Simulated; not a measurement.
**HgF2 with an F vacancy: gradients before and after relaxing the atoms**

Start: a supercell of HgF2 (fluorite type, Fm-3m) built from a computed structure from the Materials Project (it need not be an observed phase), with all atoms left at the host's positions.

Space group F-43m (No. 216); a = 11.1127 Å.

```
site  Wyckoff  site symmetry       x       y       z
 Hg1      16e            .3m  0.3750  0.1250  0.3750
 Hg4      16e            .3m  0.8750  0.8750  0.6250
  F9      24f           2.mm  0.0000  0.7500  0.0000
 F15       4c           -43m  0.2500  0.2500  0.2500
 F16       4a           -43m  0.5000  0.0000  0.5000
 F17      24g           2.mm  0.7500  0.0000  0.7500
 F23       4b           -43m  0.0000  0.5000  0.0000
```

One atom of each set is listed; the run and its k-mesh use a cell of 23 atoms with edges of 7.86, 7.86, 7.86 Å.

The numbers come from a DFT calculation (PBE, plane waves and PAW, scalar-relativistic, 420 eV cutoff, Γ-centred 3×3×3 k-points, Fermi–Dirac smearing 0.01 eV, cell charge +1).

The largest force at the start is 0.72 eV/Å. Relaxing the ions at fixed cell moves them by 0.160 Å at most (atom 17, F) and 0.085 Å rms.

```csv
site,moved (Å),first shell before,first shell after,V_zz before (10²¹ V/m²),η before
Hg1,0.014,8 F at 2.41 Å,8 F at 2.39–2.51 Å,-0.58,0.00
Hg4,0.056,7 F at 2.41 Å,7 F at 2.34–2.40 Å,11.20,0.00
F9,0.014,4 Hg at 2.41 Å,4 Hg at 2.39–2.40 Å,1.35,0.06
F17,0.160,4 Hg at 2.41 Å,4 Hg at 2.34–2.51 Å,-2.14,0.94
```

Q: What are V_zz and η after the relaxation?

A: 

```tsv
site	V_zz after	η after	change of V_zz
Hg1	-0.75	0.00	-0.17
Hg4	8.57	0.00	-2.63
F9	0.77	0.81	–
F17	-3.56	0.39	-1.42
```

The largest change of V_zz along a kept axis is on Hg4, from 11.20 to 8.57. In per cent, |V_zz| changes by -23 to +29 on Hg, +66 on F (all sites that start above 0.5, bar those whose gradient vanishes or changes sign or whose main axis turns by over 40°). On F17 V_xx and V_yy change places (or their axes turn by over 50°), so the two values of η hide a larger change. On F9 the largest principal value lies along another axis in the second run, so the two V_zz can't be compared directly. Sites without a gradient aren't listed.

The defect repeats with the cell of 23 atoms, so it feels its images: sites between two images don't show the values beside a lone defect, and zeros or small values of η there can come from the images' arrangement. A uniform background compensates the cell's charge. Spin–orbit coupling is left out, which by the program's warning shifts gradients at and beside heavy atoms such as Hg by some per cent, and by up to a factor of two.
Before: With a gap of 0.5 eV on this mesh, small gradients can still move by 0.1 × 10²¹ V/m² or more as the k-mesh gets denser. The neighbours have not yet relaxed around the defect (largest force 0.72 eV/Å), so a real crystal will differ.
After: With a gap of 0.7 eV on this mesh, small gradients can still move by 0.1 × 10²¹ V/m² or more as the k-mesh gets denser.

Cost: of two timed runs behind this (inputs of 23 atoms), the shorter needed 23 s of wall time and the longer 52 s, on one thread of Intel Xeon Platinum 8488C (Sapphire Rapids). Launch command: `dft run input.yaml --threads 1 --pin off --max-ram 3072MiB --backend cpu --events-out ev --progress --plain --runs-dir out`. The machines were shared, so the times are rough. The program was a development build.
